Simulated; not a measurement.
**Relaxing HfPt₃**

Level of theory: DFT PBE, scalar-relativistic, plane waves, PAW.

The start is a database structure of HfPt₃, space group P6_3/mmc (No. 194).

The final relaxation ran on this input, with the default PAW datasets:

```yaml
crystal:
  lattice:
    - [5.7086126106, 0.0, 0.0]
    - [-2.8543063053, 4.9438035411, 0.0]
    - [0.0, 0.0, 9.3322488376]
  atoms:
    - { symbol: Hf, position: [0.3333333333, 0.6666666667, 0.25] }
    - { symbol: Hf, position: [0.6666666667, 0.3333333333, 0.75] }
    - { symbol: Hf, position: [0.0, 0.0, 0.0] }
    - { symbol: Hf, position: [0.0, 0.0, 0.5] }
    - { symbol: Pt, position: [0.5, 0.0, 0.0] }
    - { symbol: Pt, position: [0.5, 0.5, 0.5] }
    - { symbol: Pt, position: [0.0, 0.5, 0.0] }
    - { symbol: Pt, position: [0.5, 0.0, 0.5] }
    - { symbol: Pt, position: [0.5, 0.5, 0.0] }
    - { symbol: Pt, position: [0.0, 0.5, 0.5] }
    - { symbol: Pt, position: [0.83053996, 0.66107992, 0.25] }
    - { symbol: Pt, position: [0.16946004, 0.83053996, 0.75] }
    - { symbol: Pt, position: [0.33892008, 0.16946004, 0.25] }
    - { symbol: Pt, position: [0.16946004, 0.33892008, 0.75] }
    - { symbol: Pt, position: [0.83053996, 0.16946004, 0.25] }
    - { symbol: Pt, position: [0.66107992, 0.83053996, 0.75] }
basis:
  ecutwfc: 420
kpoints:
  mp_grid: { grid: [12, 12, 4] }
hamiltonian:
  xc: pbe
scf:
  occupations: { method: gaussian, width: 0.1 }
output:
  forces: true
  stress: true
  eigenvalues: true
relax:
  adjacent_minimum: "off"
  f_tol: 0.01
  max_steps: 80
  cell: { stress_tol: 0.05 }
```

Launched as:

```bash
dft run input.yaml --threads 4 --pin off --max-ram 8192MiB --backend cpu --events-out ev --progress --plain --runs-dir out
```

The run took 4.4 min on 4 threads of Arm Neoverse V1, with other jobs on the host, peak memory 2.5 GiB.

End of the output:

```
SCF converged after 8 iterations
Free energy (F): -213178.802593 eV
Harris-Foulkes:  -213178.802593 eV  (|F-HF|=5.82e-11)
Internal energy: -213178.796198 eV  (E = F + TS)
E sigma→0 (E₀):  -213178.799396 eV
Entropy (-TS):   -0.006395 eV (-0.400 meV/atom)
Fermi energy:    23.089856 eV
--- Per-component energies (eV) ---
  E_band       = -1234.611772
  E_kinetic    = 9347.221997
  E_local      = -37100.134497  (includes V_loc(G=0)·N_el)
  E_nonlocal   = -2588.207491
  E_hartree    = 15792.690373
  E_xc         = -4350.640500
  E_vxc        = -4710.790196  (∫ρ·V_xc dr)
  E_paw        = -141155.692437  (= ΣΔE_a)
  E_vpaw       = 2231.915010  (= ΣTr[D̂ρ^β])
  E_aug_tail   = 0.002669  (compensation charges beyond the density's cutoff)
  E_ewald      = -53124.036313
  E_smearing   = -0.006395  (= −TS)
  E_closure    = 0.000000  (closes the sum)
  Σ components = -213178.802593   (vs F -213178.802593, Δ=0.00e0)
--- Forces (eV/Å), atoms counted from 1 ---
  atom   1  Hf     0.00000000     0.00000000     0.00000000
  atom   2  Hf     0.00000000     0.00000000     0.00000000
  atom   3  Hf     0.00000000     0.00000000     0.00000000
  atom   4  Hf     0.00000000     0.00000000     0.00000000
  atom   5  Pt     0.00000000     0.00000000     0.00000000
  atom   6  Pt     0.00000000     0.00000000     0.00000000
  atom   7  Pt     0.00000000     0.00000000     0.00000000
  atom   8  Pt     0.00000000     0.00000000     0.00000000
  atom   9  Pt     0.00000000     0.00000000     0.00000000
  atom  10  Pt     0.00000000     0.00000000     0.00000000
  atom  11  Pt     0.00000000    -0.00071959     0.00000000
  atom  12  Pt     0.00062318    -0.00035979     0.00000000
  atom  13  Pt     0.00062318     0.00035979     0.00000000
  atom  14  Pt     0.00000000     0.00071959     0.00000000
  atom  15  Pt    -0.00062318     0.00035979     0.00000000
  atom  16  Pt    -0.00062318    -0.00035979     0.00000000
  max |Σ_I F_I| component: 1.63e-17 eV/Å
--- Stress (GPa, compression-positive) ---
        0.007169       0.000000       0.000000
        0.000000       0.007169       0.000000
        0.000000       0.000000      -0.008174
  P = ⅓ Tr σ = 0.0021 GPa (0.021 kbar)
--- Relaxed structure (3 steps of the walk, 2 accepted, 1 SCFs on fresh bases) ---
  F+E_penalty+E_count = -213178.80259302 eV   max|allowed force component| = 7.196e-4 eV/Å   (the final SCF, on the basis selected at the relaxed cell)
  cell:  # Å, volume = 263.0649 Å³
    - [5.707646, 0.0, 0.0]
    - [-2.853823, 4.942966, 0.0]
    - [0.0, 0.0, 9.324342]
  atoms:
    - { symbol: Hf, position: [0.333333, 0.666667, 0.25] }
    - { symbol: Hf, position: [0.666667, 0.333333, 0.75] }
    - { symbol: Hf, position: [0.000000, 0.000000, 0.000000] }
    - { symbol: Hf, position: [0.000000, 0.000000, 0.5] }
    - { symbol: Pt, position: [0.5, 0.000000, 0.000000] }
    - { symbol: Pt, position: [0.5, 0.500000, 0.5] }
    - { symbol: Pt, position: [0.000000, 0.500000, 0.000000] }
    - { symbol: Pt, position: [0.5, 0.000000, 0.5] }
    - { symbol: Pt, position: [0.5, 0.500000, 0.000000] }
    - { symbol: Pt, position: [0.000000, 0.500000, 0.5] }
    - { symbol: Pt, position: [0.830457, 0.660915, 0.25] }
    - { symbol: Pt, position: [0.169543, 0.830457, 0.75] }
    - { symbol: Pt, position: [0.339085, 0.169543, 0.25] }
    - { symbol: Pt, position: [0.169543, 0.339085, 0.75] }
    - { symbol: Pt, position: [0.830457, 0.169543, 0.25] }
    - { symbol: Pt, position: [0.660915, 0.830457, 0.75] }
```

Total energies depend on the potentials used, so only differences within one code and one set of settings carry meaning.

The result has space group P6_3/mmc (No. 194). Hf on Wyckoff site c (2 atoms of the primitive cell) is coordinated by 12 Pt at 2.85 Å; around Hf on Wyckoff site a (2 atoms of the primitive cell) lie 12 Pt at 2.85–2.87 Å; Pt on Wyckoff site g (6 atoms of the primitive cell) is coordinated by 8 Pt at 2.85 Å and 4 Hf at 2.85 Å; Pt on Wyckoff site h (6 atoms of the primitive cell) has 8 Pt at 2.80–2.90 Å and 4 Hf at 2.85–2.87 Å.

Against the elements it lies at -1.07 eV/atom. Formation energies are uncorrected and refer to the elements' standard structures at the same level.

For metals, differences of a few meV/atom aren't resolved. Spin–orbit coupling is left out.

A structure relaxed within its symmetry needn't be a true minimum.